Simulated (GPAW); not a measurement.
Runs of GPAW 26.7.0 on CdSe (Cadmoselite). Symmetry: P6_3mc, No. 186, hexagonal system. The conventional cell has a = 4.300 Å, b = 4.300 Å, c = 7.020 Å, α = 90.00°, β = 90.00°, γ = 120.00°. Cd (site symmetry 3m) has 4 Se at 2.61 to 2.70 Å as nearest neighbours. Around Se (site symmetry 3m) lie 4 Cd at 2.61 to 2.70 Å. 

| task | level | potentials or basis | spin | cell | k mesh | cutoff (eV) | maxiter | band path | band points | spin axis theta (degrees) | spin axis phi (degrees) | gap on the mesh (eV) | pressure (GPa) | largest force (eV/Å) |
| --- | --- | --- | --- | --- | --- | --- | --- | --- | --- | --- | --- | --- | --- | --- |
| single point | PBEsol | PAW data sets generated in the run's folder for this functional, pw | off | as given | 7 × 7 × 4 | 600 | 150 | - | - | - | - | 0.57 | 0.0 | (c) |
| band structure | C09-vdW | GPAW PAW data sets (gpaw-data 1.2.1), pw | SOC, no magnetisation | as given | 5 × 5 × 3 | 600 | 150 | GMKGALHA,LM,KH | 80 | 54.7 | 45 | 0.46 | - | (b) |
| band structure | AM05 | PAW data sets generated in the run's folder for this functional, pw | SOC, no magnetisation | as given | 5 × 5 × 3 | 600 | 150 | GMKGALHA,LM,KH | 60 | 90 | 0 | 0.55 | 0.5 | 0.26 |
| single point | LDA | the program's PAW data sets (release 1.2.1) made for this functional, pw | off | as given | 6 × 6 × 3 | 450 | 120 | - | - | - | - | 0.42 | (a) | 0.25 |
| relaxation of cell and atoms | BLYP+D3 | PAW data sets generated in the run's folder for this functional, pw | off | relaxed | 5 × 5 × 3 | 600 | 150 | - | - | - | - | 0.55 | 0.0 | 0.01 |

Alike in all rows: smearing fermi-dirac 0.05 eV.

**Question.** Fill in the values left out.

**Answer.** (a) -2.8; (b) 0.29; (c) 0.27.

Caveats: spin-orbit coupling was added after a scalar SCF, so levels and gaps hold it while energy, forces, pressure and moments don't (some runs); this program's spin-orbit splittings come out too wide for heavy elements (some runs); the PAW data sets were made with another functional, which shifts forces and pressure a little (some runs); the cutoff is short for stress and forces, so pressures can be off by a GPa or more (some runs); the real-space grid changes only in steps as the cell moves (some runs).

A k mesh can miss the band edges, and rows without SOC leave out spin-orbit coupling on Cd, Se.

Runs at the PBE level aren't shown here.

Wall times with 4 atoms in the input: LDA single point, 40 s; BLYP+D3 cell relaxation, 58 s; PBEsol single point, 60 s; AM05 band structure, 73 s; C09-vdW band structure, 82 s. They ran on one thread of various AMD EPYC and Arm Neoverse processors. Each time covers all that its run computed. The hosts were shared with other jobs, which can slow a run.
